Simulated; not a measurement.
SiO2:

```
Si O
1.0
     4.91656    0.00000    0.00000
    -2.45828    4.25786    0.00000
     0.00000    0.00000    5.43163
Si O
3 6
Cartesian
  2.3049 0.0000 3.6211
  1.3058 2.2618 0.0000
  -1.1524 1.9961 1.8105
  3.2409 0.6154 2.4561
  2.7632 2.4989 0.6455
  1.3708 1.1435 4.2666
  0.3049 1.7589 1.1650
  0.7826 3.6424 4.7861
  -1.0875 3.1144 2.9756
```

The cell comes from a database or a generator and needn't be the stable form of this composition.

Base run:

- Program: an electronic-structure code
- Functional: PBE
- Potentials or basis: built-in PAW
- Cutoff: 250 eV
- Density cutoff: 1000 eV
- k mesh: 6 × 6 × 5
- Occupations: fermi-dirac, width 0.05 eV
- Spin: no spin polarisation

Its results: band gap on the k mesh 5.74 eV, indirect (least direct gap 6.04 eV); pressure 8.3 GPa; largest force 0.516 eV/Å.

Problem. After a change of settings the same cell gave: band gap on the k mesh 6.60 eV, indirect (least direct gap 6.90 eV); pressure 0.1 GPa; largest force 0.034 eV/Å. Which change was it?
A. functional from PBE to LDA; cutoff from 250 eV to 420 eV (not typed: the program's choice for these potentials)
B. cutoff from 250 eV to 420 eV (not typed: the program's choice for these potentials); k mesh from 6 × 6 × 5 to 3 × 3 × 2
C. functional from PBE to r2SCAN; cutoff from 250 eV to 500 eV (not typed: the program's choice for these potentials)

Solution. C.

r2SCAN gives the wider gap, since meta-GGAs in the generalised Kohn-Sham scheme recover part of the derivative discontinuity.

Caveats: odd divisions of the mesh miss points on the zone boundary, where band edges often lie, so the gap on the mesh can be too wide (some runs); the pressure holds a Pulay correction of +72.4 GPa for the finite cutoff (some runs); the cutoff lies under the one recommended for these potentials (some runs); the PAW data sets come from PBE, with cores solved anew for the run's functional, which leaves a small shift of forces and pressure (some runs).

Wall times with 9 atoms in the input: PBE single point (2 runs), 0.75 to 1.4 s each; LDA band structure, 18 s; r2SCAN band structure, 23 s. They ran on 4 threads of Arm Neoverse V1. Launch command: `dft run input.yaml --threads 4 --pin off --max-ram 11264MiB --backend cpu --events-out ev --progress --plain --runs-dir out`. This isn't a like-for-like benchmark. The hosts were shared with other jobs. The program was a development build.
